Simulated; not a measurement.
# Te2Mo: stiffness from strained cells

How stiff is the crystal, and how unevenly? Runs: cell and atoms relaxed (PAW); reference run (PAW); ions clamped (PAW); strain amplitude 0.08 (PAW).

Method: DFT PBEsol, frozen-core PAW, scalar-relativistic unless said.

2 further runs of the same task are left out: 2 set aside as unsound or not needed.

**What is known from experiment.**

Refinement of the X-ray pair distribution function of a ground, Te-flux-grown powder at 300 K gives a = 3.5186 Å and c = 13.9631 Å [11]. The smallest, indirect gap was measured in three ways on crystals grown by chemical vapour transport: 0.83 ± 0.05 eV from the threshold voltages of ionic-liquid-gated flakes at 270 K, 0.88 ± 0.05 eV from the extrapolated optical absorption edge at room temperature, and 0.96 ± 0.02 eV from tunnelling band onsets at 77 K [3]. The errors stand for band tails, the unknown energy of the phonon involved and sample-to-sample scatter, respectively [3]. Cooling widens the gap, which may explain part of the higher tunnelling value. Ellipsometry on exfoliated multilayers places the A exciton at 1.062 eV [10]; this is a bound state, so it lies below the direct quasiparticle gap. At 1550 nm the refractive index is about 4.84 in-plane and 3.3 out-of-plane [10], the latter being harder to determine by this technique. Photoemission from bulk-like flakes at 30–40 K gives a valence-band splitting at K of 252 meV, larger than in the monolayer and bilayer [8]. The splitting contains both spin-orbit and interlayer coupling, so a scalar-relativistic calculation is no match for it. The hole mass fitted at K along Γ–K is 1.56 m₀, about 2.5 times the value calculated in the same paper [8]; it depends on the fit range and should be used with caution.

Room-temperature Raman spectra of commercial crystals show E₂g² at 26.9, E₁g at 119.6 (edge plane only), A₁g at 173.3 and E₂g¹ at 234.0 cm⁻¹ with 632.8 nm excitation [1]. With 488 nm excitation, A₁g is at 174.47 cm⁻¹ and the high-frequency in-plane mode, there labelled E₂g², at 235.80 cm⁻¹ [2]; the two sets thus differ by 1–2 cm⁻¹. Bands at 143.3, 183.4, 201.7 and 207.4 cm⁻¹ are assigned to second-order processes at M [1] and are not zone-centre frequencies. The silent bulk modes B₂g (40.3 cm⁻¹), E₂u (117.2 cm⁻¹) and B₁u (168.9 cm⁻¹) are derived from a force-constant fit to N-layer Raman data [4]. The infrared-active E₁u mode appears at 235 cm⁻¹ in absorption spectra taken under pressure [5]. Resistivity indicates metallization at 15 GPa [6]. Muon spin rotation finds a local field that saturates at 200 mT at low temperature, read as long-range magnetic order below about 40 K [11]. A later study concludes that the host has no intrinsic magnetic order and that the signal comes from a magnetic muonium state [7]; on that reading the field does not describe the undisturbed crystal. In a few-layer film on sapphire with Te:Mo = 1.91, the Mo 3d₅/₂ and 3d₃/₂ binding energies are 227.8 and 230.9 eV, and those of Te 3d₅/₂ and 3d₃/₂ are 572.4 and 582.8 eV [9]. The separation of the two 3d₅/₂ levels, 344.7 eV [9], does not depend on the energy reference and is the safer quantity to compare.

Sources

[1] "Polarization analysis of first- and second-order Raman scattering from MoTe$_2$ single crystal" (2016, arXiv:1612.06218)
[2] "MBE growth of 2H-MoTe2 and 1T'-MoTe2 on 3D substrates" (2017, arXiv:1705.00651)
[3] "Surface transport and band gap structure of exfoliated 2H-MoTe$_2$ crystals" (2014, arXiv:1407.1219)
[4] "Unified description of the optical phonon modes in $N$-layer MoTe$_2$" (2015, arXiv:1509.02823)
[5] "Broadband infrared study of pressure-tunable Fano resonance and metallization transition in 2H-MoTe2" (2022, doi:10.1038/s41598-022-22089-0)
[6] "Superconductivity in Weyl Semimetal Candidate MoTe2" (2015, arXiv:1508.03502)
[7] "Hydrogen-impurity induced unconventional magnetism in semiconducting molybdenum ditelluride" (2022, arXiv:2206.03051)
[8] "Direct Measurement of the Electronic Structure and band gap nature of atomic-layer-thick 2H-MoTe2" (2020, arXiv:2001.05894)
[9] "Structural and Electrical Properties of MoTe$_2$ and MoSe$_2$ Grown by Molecular Beam Epitaxy" (2016, arXiv:1603.02656)
[10] "Optical Constants of Several Multilayer Transition Metal Dichalcogenides Measured by Spectroscopic Ellipsometry in the 300–1700 nm Range: High Index, Anisotropy, and Hyperbolicity" (2022, doi:10.1021/acsphotonics.2c00433)
[11] "Magnetism in Semiconducting Molybdenum Dichalcogenides" (2017, arXiv:1711.05392)

This is context; the session makes no direct comparison.

## 1. Starting point

Symmetry: P6_3/mmc, No. 194, hexagonal system. Conventional cell: a = 3.518 Å, b = 3.518 Å, c = 13.974 Å, α = 90.00°, β = 90.00°, γ = 120.00°. Around Te (site symmetry 3m) lie 3 Mo at 2.72 Å. Mo (site symmetry -6m2) is surrounded by 6 Te at 2.72 Å.

Coordinates:

```
CELL_PARAMETERS angstrom
3.51820 0.00000 0.00000
-1.75910 3.04685 0.00000
0.00000 0.00000 13.97360
ATOMIC_POSITIONS crystal
Te 0.33333 0.66667 0.62100
Te 0.66667 0.33333 0.12100
Te 0.33333 0.66667 0.87900
Te 0.66667 0.33333 0.37900
Mo 0.33333 0.66667 0.25000
Mo 0.66667 0.33333 0.75000
```

Cartesian axes are those of the input's lattice vectors. The structure goes back to a database entry.

## 2. Cell and atoms relaxed, PAW

input.yaml reads:

```yaml
crystal:
  lattice:
    - [3.5182, 0.0, 0.0]
    - [-1.7591, 3.0468505756, 0.0]
    - [0.0, 0.0, 13.9736]
  atoms:
    - { symbol: Te, position: [0.333333333333, 0.666666666667, 0.621] }
    - { symbol: Te, position: [0.666666666667, 0.333333333333, 0.121] }
    - { symbol: Te, position: [0.333333333333, 0.666666666667, 0.879] }
    - { symbol: Te, position: [0.666666666667, 0.333333333333, 0.379] }
    - { symbol: Mo, position: [0.333333333333, 0.666666666667, 0.25] }
    - { symbol: Mo, position: [0.666666666667, 0.333333333333, 0.75] }
kpoints:
  mp_grid: { grid: [10, 10, 2] }
scf:
  occupations: { method: fermi_dirac, width: 0.08 }
hamiltonian:
  xc: pbesol
  pseudopotentials: { kind: paw }
relax:
  f_tol: 0.002
  max_steps: 80
  cell: {}
output:
  forces: true
  stress: true
```

The run is started by

```
$ dft run input.yaml --threads 2 --pin off --max-ram 6144MiB --backend cpu --events-out ev --progress --plain --runs-dir out
```

Output:

```text
Engine: dft
Pseudopotentials: kind: paw
Pseudopotential: Te, paw, valence charge 16, recommended cutoff 420 eV (normal), Te.paw
Pseudopotential: Mo, paw, valence charge 14, recommended cutoff 420 eV (normal), Mo.paw
Functional definition: PBEsol
  exchange = pbesol_x
  correlation = pbesol_c
Crystal: 6 atoms, lattice volume = 149.789 Å³
Basis set: ecut = 420 eV, 2909 PW (Γ), exchange–correlation on 48×48×192 points (8 copies of the dense FFT grid, shifted against one another)
Bands: 56, of which v1, the nominal top of the filled ones, is band 46 counted from 1 (45 counted from 0)
Symmetry: 24 space group operations
Space group: P63/mmc (ITA 194), of the structure as read, at distance tolerance 5.3e-5 Å
k-points: 28 of 200
Non-local potential: Te, projectors of the file, l = 0: 2, l = 1: 2, l = 2: 2, l = 3: 2
Non-local potential: Mo, projectors of the file, l = 0: 3, l = 1: 2, l = 2: 2, l = 3: 1
PAW form: soft (Blöchl's): semilocal exchange-correlation on the pseudo side does not see the compensation charge
PAW frozen core: Te, regenerated for the run's functional, and the local potential with it (the file was generated under x = pbe(κ = 0.804, μ = 0.2195149727645171), c = pbe(β = 0.06672455060314922))
PAW frozen core: Mo, regenerated for the run's functional, and the local potential with it (the file was generated under x = pbe(κ = 0.804, μ = 0.2195149727645171), c = pbe(β = 0.06672455060314922))
PAW one-centre angular grid: Te, 590 points (default); XC on 64 Gauss nodes
PAW one-centre angular grid: Mo, 590 points (default); XC on 64 Gauss nodes
Initial density: superposition of atomic densities (neutral atoms: chi_scale 0, normalization atom), corrected by the library's trained network
Initial wavefunctions: pseudopotential atomic-orbital guess
Functional: x = pbesol(κ = 0.804, μ = 0.12345679012345678), c = pbesol(β = 0.046)
SCF iter   1: F=—  HF=-37402.707236 eV  |F-HF|=—  |Δ(HF+E_count)|=         —  Δρ=5.54e-3  dr2=4.11e-2  ethr=1.77e-3  ⟨swp⟩=7.3  Hψ=6053  notcnv=0
preconditioner: auto → Resta (q_TF=auto, 2.515 Å⁻¹)  ε∞=6.9  [insulator: Δε(μ)=0.685 eV  Ē_g=7.490 eV  σ=0.080 eV  W_gap=0.97  n_scr=52 (ndim 8)  ℏωp=18.2 eV  f_vac=0.021  D(μ)=0.03/eV (n_scr^D=0)  ε∞_Penn≈6.9]
SCF iter   2: F=—  HF=-37402.707897 eV  |F-HF|=—  |Δ(HF+E_count)|=   6.61e-4  Δρ=2.93e-3  dr2=1.21e-2  ethr=4.47e-5  ⟨swp⟩=2.1  Hψ=2338  notcnv=0
SCF iter   3: F=—  HF=-37402.708226 eV  |F-HF|=—  |Δ(HF+E_count)|=   3.29e-4  Δρ=1.75e-3  dr2=2.09e-3  ethr=1.31e-5  ⟨swp⟩=2.0  Hψ=1669  notcnv=0
SCF iter   4: F=—  HF=-37402.709113 eV  |F-HF|=—  |Δ(HF+E_count)|=   8.87e-4  Δρ=6.74e-4  dr2=3.46e-4  ethr=2.27e-6  ⟨swp⟩=1.8  Hψ=1672  notcnv=0
SCF iter   5: F=—  HF=-37402.709303 eV  |F-HF|=—  |Δ(HF+E_count)|=   1.90e-4  Δρ=1.29e-4  dr2=3.45e-5  ethr=3.76e-7  ⟨swp⟩=2.1  Hψ=2103  notcnv=0
SCF iter   6: F=—  HF=-37402.709340 eV  |F-HF|=—  |Δ(HF+E_count)|=   3.68e-5  Δρ=2.16e-5  dr2=9.19e-7  ethr=3.75e-8  ⟨swp⟩=2.0  Hψ=2009  notcnv=0
SCF iter   7: F=—  HF=-37402.709340 eV  |F-HF|=—  |Δ(HF+E_count)|=   5.90e-7  Δρ=6.77e-6  dr2=1.03e-7  ethr=9.99e-10  ⟨swp⟩=2.0  Hψ=2035  notcnv=0
SCF iter   8: F=-37402.709340 eV  HF=-37402.709340 eV  |F-HF|=1.59e-9  |Δ(HF+E_count)|=   2.72e-8  Δρ=1.30e-6  dr2=3.26e-9  ethr=1.09e-10  ⟨swp⟩=4.1  Hψ=4716  notcnv=0
SCF 1 converged in 8 iterations: F = -37402.709340 eV  dr2 = 3.26e-9
relax step   1: F+E_penalty+E_count = -37402.70934013 eV  Δ(F+E_penalty+E_count) = +0.000e0 eV  max|allowed force component| = 9.012e-2 eV/Å  Δτ_max = 0.0000 Å  P = -1.104 GPa  Ω = 149.789 Å³  (8 SCF iters, dr2 threshold 1.00e-7 eV, accepted)
Crystal: 6 atoms, lattice volume = 143.349 Å³
Basis set: ecut = 420 eV, 2783 PW (Γ), exchange–correlation on 48×48×192 points (8 copies of the dense FFT grid, shifted against one another)
Initial density: handed on by an earlier stage of this run
Initial wavefunctions: those handed on with the density
iter 1 solved again at ethr=3.43e-5 eV; its pass at ethr=3.10e-3 eV (dr2=3.15e-2 eV) is discarded
SCF iter   1: F=—  HF=-37402.685430 eV  |F-HF|=—  |Δ(HF+E_count)|=         —  Δρ=2.30e-3  dr2=3.24e-2  ethr=3.43e-5  ⟨swp⟩=1.6  Hψ=7662  notcnv=0
preconditioner: auto → Resta (q_TF=auto, 2.534 Å⁻¹)  ε∞=6.9  [insulator: Δε(μ)=0.728 eV  Ē_g=7.682 eV  σ=0.080 eV  W_gap=0.97  n_scr=52 (ndim 8)  ℏωp=18.6 eV  f_vac=0.012  D(μ)=0.04/eV (n_scr^D=0)  ε∞_Penn≈6.9]
SCF iter   2: F=—  HF=-37402.681649 eV  |F-HF|=—  |Δ(HF+E_count)|=   3.78e-3  Δρ=1.54e-3  dr2=4.81e-3  ethr=3.43e-5  ⟨swp⟩=1.8  Hψ=1699  notcnv=0
SCF iter   3: F=—  HF=-37402.680825 eV  |F-HF|=—  |Δ(HF+E_count)|=   8.25e-4  Δρ=7.20e-4  dr2=2.30e-3  ethr=5.23e-6  ⟨swp⟩=2.0  Hψ=1917  notcnv=0
SCF iter   4: F=—  HF=-37402.680490 eV  |F-HF|=—  |Δ(HF+E_count)|=   3.35e-4  Δρ=1.93e-4  dr2=5.56e-5  ethr=2.50e-6  ⟨swp⟩=2.0  Hψ=1891  notcnv=0
SCF iter   5: F=—  HF=-37402.680501 eV  |F-HF|=—  |Δ(HF+E_count)|=   1.15e-5  Δρ=4.47e-5  dr2=3.23e-6  ethr=6.05e-8  ⟨swp⟩=2.1  Hψ=2074  notcnv=0
SCF iter   6: F=-37402.680502 eV  HF=-37402.680502 eV  |F-HF|=1.32e-9  |Δ(HF+E_count)|=   6.86e-7  Δρ=9.45e-6  dr2=1.74e-7  ethr=6.52e-10  ⟨swp⟩=5.0  Hψ=5233  notcnv=0
SCF 2 converged in 6 iterations: F = -37402.680502 eV  dr2 = 1.74e-7
relax step   2: F+E_penalty+E_count = -37402.68050184 eV  Δ(F+E_penalty+E_count) = +2.884e-2 eV  max|allowed force component| = 1.104e-1 eV/Å  Δτ_max = 0.0139 Å  P = +2.404 GPa  Ω = 143.349 Å³  energy of the carried Pulay correction = +1.240e-3 eV  (6 SCF iters, dr2 threshold 6.00e-7 eV, rejected (line search))
Crystal: 6 atoms, lattice volume = 148.167 Å³
Basis set: ecut = 420 eV, 2849 PW (Γ), exchange–correlation on 48×48×192 points (8 copies of the dense FFT grid, shifted against one another)
iter 1 solved again at ethr=1.56e-5 eV; its pass at ethr=3.10e-3 eV (dr2=1.43e-2 eV) is discarded
SCF iter   1: F=—  HF=-37402.720064 eV  |F-HF|=—  |Δ(HF+E_count)|=         —  Δρ=1.67e-3  dr2=1.44e-2  ethr=1.56e-5  ⟨swp⟩=1.4  Hψ=8024  notcnv=0
preconditioner: auto → Resta (q_TF=auto, 2.520 Å⁻¹)  ε∞=6.9  [insulator: Δε(μ)=0.725 eV  Ē_g=7.538 eV  σ=0.080 eV  W_gap=0.98  n_scr=52 (ndim 8)  ℏωp=18.3 eV  f_vac=0.015  D(μ)=0.03/eV (n_scr^D=0)  ε∞_Penn≈6.9]
SCF iter   2: F=—  HF=-37402.718178 eV  |F-HF|=—  |Δ(HF+E_count)|=   1.89e-3  Δρ=1.08e-3  dr2=2.48e-3  ethr=1.56e-5  ⟨swp⟩=1.6  Hψ=1618  notcnv=0
SCF iter   3: F=—  HF=-37402.717761 eV  |F-HF|=—  |Δ(HF+E_count)|=   4.16e-4  Δρ=5.36e-4  dr2=1.34e-3  ethr=2.70e-6  ⟨swp⟩=2.0  Hψ=1933  notcnv=0
SCF iter   4: F=—  HF=-37402.717590 eV  |F-HF|=—  |Δ(HF+E_count)|=   1.71e-4  Δρ=1.45e-4  dr2=3.65e-5  ethr=1.45e-6  ⟨swp⟩=2.0  Hψ=1780  notcnv=0
SCF iter   5: F=—  HF=-37402.717615 eV  |F-HF|=—  |Δ(HF+E_count)|=   2.48e-5  Δρ=3.71e-5  dr2=2.56e-6  ethr=3.96e-8  ⟨swp⟩=2.0  Hψ=1962  notcnv=0
SCF iter   6: F=—  HF=-37402.717607 eV  |F-HF|=—  |Δ(HF+E_count)|=   8.30e-6  Δρ=7.64e-6  dr2=1.52e-7  ethr=2.79e-9  ⟨swp⟩=2.0  Hψ=2071  notcnv=0
SCF iter   7: F=—  HF=-37402.717607 eV  |F-HF|=—  |Δ(HF+E_count)|=   3.70e-8  Δρ=2.26e-6  dr2=1.22e-8  ethr=1.65e-10  ⟨swp⟩=2.9  Hψ=2765  notcnv=0
SCF iter   8: F=—  HF=-37402.717607 eV  |F-HF|=—  |Δ(HF+E_count)|=   4.61e-9  Δρ=6.12e-7  dr2=7.41e-10  ethr=1.33e-11  ⟨swp⟩=2.0  Hψ=1962  notcnv=0
SCF iter   9: F=-37402.717607 eV  HF=-37402.717607 eV  |F-HF|=1.46e-11  |Δ(HF+E_count)|=  4.95e-10  Δρ=1.51e-7  dr2=3.73e-11  ethr=1.00e-12  ⟨swp⟩=3.6  Hψ=5715  notcnv=0
SCF 3 converged in 9 iterations: F = -37402.717607 eV  dr2 = 3.73e-11
relax step   3: F+E_penalty+E_count = -37402.71760695 eV  Δ(F+E_penalty+E_count) = -8.267e-3 eV  max|allowed force component| = 5.572e-3 eV/Å  Δτ_max = 0.0012 Å  P = -0.062 GPa  Ω = 148.167 Å³  energy of the carried Pulay correction = +3.074e-4 eV  (9 SCF iters, accepted)
Crystal: 6 atoms, lattice volume = 148.091 Å³
iter 1 solved again at ethr=1.99e-8 eV; its pass at ethr=3.10e-3 eV (dr2=1.83e-5 eV) is discarded
SCF iter   1: F=—  HF=-37402.717632 eV  |F-HF|=—  |Δ(HF+E_count)|=         —  Δρ=5.80e-5  dr2=1.86e-5  ethr=1.99e-8  ⟨swp⟩=2.9  Hψ=6745  notcnv=0
preconditioner: auto → Resta (q_TF=auto, 2.520 Å⁻¹)  ε∞=6.9  [insulator: Δε(μ)=0.718 eV  Ē_g=7.541 eV  σ=0.080 eV  W_gap=0.98  n_scr=52 (ndim 8)  ℏωp=18.3 eV  f_vac=0.015  D(μ)=0.03/eV (n_scr^D=0)  ε∞_Penn≈6.9]
SCF iter   2: F=—  HF=-37402.717657 eV  |F-HF|=—  |Δ(HF+E_count)|=   2.42e-5  Δρ=3.70e-5  dr2=2.94e-6  ethr=1.99e-8  ⟨swp⟩=2.0  Hψ=1773  notcnv=0
SCF iter   3: F=—  HF=-37402.717647 eV  |F-HF|=—  |Δ(HF+E_count)|=   9.22e-6  Δρ=1.68e-5  dr2=8.53e-7  ethr=3.19e-9  ⟨swp⟩=2.0  Hψ=1902  notcnv=0
SCF iter   4: F=—  HF=-37402.717647 eV  |F-HF|=—  |Δ(HF+E_count)|=   1.47e-7  Δρ=5.94e-6  dr2=8.91e-8  ethr=9.27e-10  ⟨swp⟩=2.0  Hψ=1738  notcnv=0
SCF iter   5: F=-37402.717647 eV  HF=-37402.717647 eV  |F-HF|=1.37e-9  |Δ(HF+E_count)|=   1.97e-8  Δρ=1.24e-6  dr2=4.24e-9  ethr=1.52e-11  ⟨swp⟩=3.0  Hψ=5659  notcnv=0
SCF 4 converged in 5 iterations: F = -37402.717647 eV  dr2 = 4.24e-9
relax step   4: F+E_penalty+E_count = -37402.71764725 eV  Δ(F+E_penalty+E_count) = -4.030e-5 eV  max|allowed force component| = 3.352e-4 eV/Å  Δτ_max = 0.0004 Å  P = +0.003 GPa  Ω = 148.091 Å³  energy of the carried Pulay correction = +3.217e-4 eV  (5 SCF iters, dr2 threshold 1.40e-8 eV, accepted)
Initial wavefunctions: pseudopotential atomic-orbital guess (no wavefunctions were taken with the density)
iter 1 solved again at ethr=1.35e-7 eV; its pass at ethr=3.10e-3 eV (dr2=1.24e-4 eV) is discarded
SCF iter   1: F=—  HF=-37402.717315 eV  |F-HF|=—  |Δ(HF+E_count)|=         —  Δρ=1.43e-5  dr2=4.48e-8  ethr=1.35e-7  ⟨swp⟩=4.0  Hψ=10200  notcnv=0
eigensolver tolerance schedule: the retry pair's looser diagonalisation over-reported the residual by 2769.69 of it (diagonalisation noise at 0.14 of the residual, at the tolerance the schedule requests for it); recorded, not acted on — ethr = c·dr2/N_el stays at c = 1.0e-1
SCF iter   2: F=—  HF=-37402.717332 eV  |F-HF|=—  |Δ(HF+E_count)|=   1.68e-5  Δρ=7.33e-6  dr2=1.31e-8  ethr=4.86e-11  ⟨swp⟩=2.7  Hψ=3017  notcnv=0
SCF iter   3: F=—  HF=-37402.717332 eV  |F-HF|=—  |Δ(HF+E_count)|=   1.07e-8  Δρ=1.44e-6  dr2=2.79e-9  ethr=1.43e-11  ⟨swp⟩=2.0  Hψ=2842  notcnv=0
SCF iter   4: F=—  HF=-37402.717332 eV  |F-HF|=—  |Δ(HF+E_count)|=  1.46e-11  Δρ=6.04e-7  dr2=8.83e-10  ethr=3.04e-12  ⟨swp⟩=2.0  Hψ=1802  notcnv=0
SCF iter   5: F=—  HF=-37402.717332 eV  |F-HF|=—  |Δ(HF+E_count)|=  3.64e-11  Δρ=2.46e-7  dr2=1.21e-10  ethr=1.00e-12  ⟨swp⟩=1.0  Hψ=1568  notcnv=0
SCF iter   6: F=-37402.717332 eV  HF=-37402.717332 eV  |F-HF|=1.46e-11  |Δ(HF+E_count)|=  7.28e-12  Δρ=7.07e-8  dr2=1.27e-11  ethr=1.00e-12  ⟨swp⟩=4.0  Hψ=4712  notcnv=0
SCF 5 converged in 6 iterations: F = -37402.717332 eV  dr2 = 1.27e-11
relax step   5: F+E_penalty+E_count = -37402.71733227 eV  Δ(F+E_penalty+E_count) = +3.150e-4 eV  max|allowed force component| = 3.647e-4 eV/Å  Δτ_max = 0.0000 Å  P = +0.003 GPa  Ω = 148.091 Å³  stress off target by 4.29e-3 GPa  SCF on the basis re-selected at this cell (its energy is not comparable with the rows above)  (6 SCF iters)
basis re-selected at this cell: Δ(F+E_penalty+E_count) = +3.150e-4 eV, ΔP = +0.001 GPa vs the last step (what re-selecting the basis moved, of the pressure what is left beyond the Pulay correction that the steps carried, after the strain that the cell walked since its last selection, with what the two solves' SCF thresholds leave and, on support functions, any second-order correction that the steps lacked; it is no measure of the basis error at this ecutwfc). This SCF's stress stands 4.29e-3 GPa from its target on what of the cell is left free (relax.cell.stress_tol is 5.00e-2 GPa) and its largest allowed force component is 3.65e-4 eV/Å (relax.f_tol is 2.00e-3 eV/Å): within both
SCF converged after 6 iterations
Free energy (F): -37402.717332 eV
Harris-Foulkes:  -37402.717332 eV  (|F-HF|=1.46e-11)
Internal energy: -37402.716124 eV  (E = F + TS)
E sigma→0 (E₀):  -37402.716728 eV
Entropy (-TS):   -0.001209 eV (-0.201 meV/atom)
Fermi energy:    12.859501 eV
--- Per-component energies (eV) ---
  E_band       = -1136.638152
  E_kinetic    = 1611.966283
  E_local      = -7380.104164  (includes V_loc(G=0)·N_el)
  E_nonlocal   = -939.183018
  E_hartree    = 4131.098324
  E_xc         = -861.024226
  E_vxc        = -877.309499  (∫ρ·V_xc dr)
  E_paw        = -24628.686100  (= ΣΔE_a)
  E_vpaw       = -1814.203648  (= ΣTr[D̂ρ^β])
  E_aug_tail   = -0.000627  (compensation charges beyond the density's cutoff)
  E_ewald      = -9338.700454
  E_core_change = 1.917859  (= ΣΔE_core)
  E_smearing   = -0.001209  (= −TS)
  E_closure    = 0.000000  (closes the sum)
  Σ components = -37402.717332   (vs F -37402.717332, Δ=0.00e0)
--- Forces (eV/Å), atoms counted from 1 ---
  atom   1  Te    -0.00000000     0.00000000    -0.00036470
  atom   2  Te     0.00000000    -0.00000000    -0.00036470
  atom   3  Te     0.00000000     0.00000000     0.00036470
  atom   4  Te     0.00000000    -0.00000000     0.00036470
  atom   5  Mo    -0.00000000     0.00000000     0.00000000
  atom   6  Mo    -0.00000000     0.00000000     0.00000000
  max |Σ_I F_I| component: 1.39e-17 eV/Å
--- Stress (GPa, compression-positive) ---
        0.002678       0.000000       0.000000
        0.000000       0.002678       0.000000
        0.000000       0.000000       0.004294
  P = ⅓ Tr σ = 0.0032 GPa (0.032 kbar)
--- Relaxed structure (4 steps of the walk, 3 accepted, 1 SCFs on fresh bases) ---
  F+E_penalty+E_count = -37402.71733227 eV   max|allowed force component| = 3.647e-4 eV/Å   (the final SCF, on the basis selected at the relaxed cell)
  cell:  # Å, volume = 148.0914 Å³
    - [3.4940356615174673, 0.0, 0.0]
    - [-1.7470178307587336, 3.0259236446028925, 0.0]
    - [0.0, 0.0, 14.006984170910954]
  atoms:
    - { symbol: Te, position: [0.33333333333333337, 0.6666666666666667, 0.6211147629934722] }
    - { symbol: Te, position: [0.6666666666666667, 0.33333333333333337, 0.12111476299347232] }
    - { symbol: Te, position: [0.33333333333333337, 0.6666666666666667, 0.8788852370065277] }
    - { symbol: Te, position: [0.6666666666666667, 0.33333333333333337, 0.3788852370065276] }
    - { symbol: Mo, position: [0.33333333333333337, 0.6666666666666667, 0.24999999999999997] }
    - { symbol: Mo, position: [0.6666666666666667, 0.33333333333333337, 0.7499999999999999] }
```

It took 14 s on 2 threads of Intel Xeon 6975P-C (Granite Rapids), shared host; peak memory 0.61 GiB.

The steps of the relaxation:

| step | energy from step 1 (eV/cell) | largest force component (eV/Å) | pressure (GPa) | volume (Å³) |
| --- | --- | --- | --- | --- |
| 1 | 0.0000 | 0.0901 | -1.10 | 149.79 |
| 2x | 0.0288 | 0.1104 | 2.40 | 143.35 |
| 3 | -0.0083 | 0.0056 | -0.06 | 148.17 |
| 4 | -0.0083 | 0.0003 | 0.00 | 148.09 |
| 5 | -0.0080 | 0.0004 | 0.00 | 148.09 |

Step 1 is the start. Step 5 repeats the geometry before on a plane-wave basis chosen anew for that cell, so the energy can jump there without any move; the table keeps such jumps. 1 step was tried and not accepted (marked x).

| input's cell | before | after | change |
| --- | --- | --- | --- |
| a (Å) | 3.518 | 3.494 | -0.7 % |
| b (Å) | 3.518 | 3.494 | -0.7 % |
| c (Å) | 13.974 | 14.007 | +0.2 % |
| volume (Å³/atom) | 24.96 | 24.68 | -1.1 % |

(Part 1 of 3 ends here.)
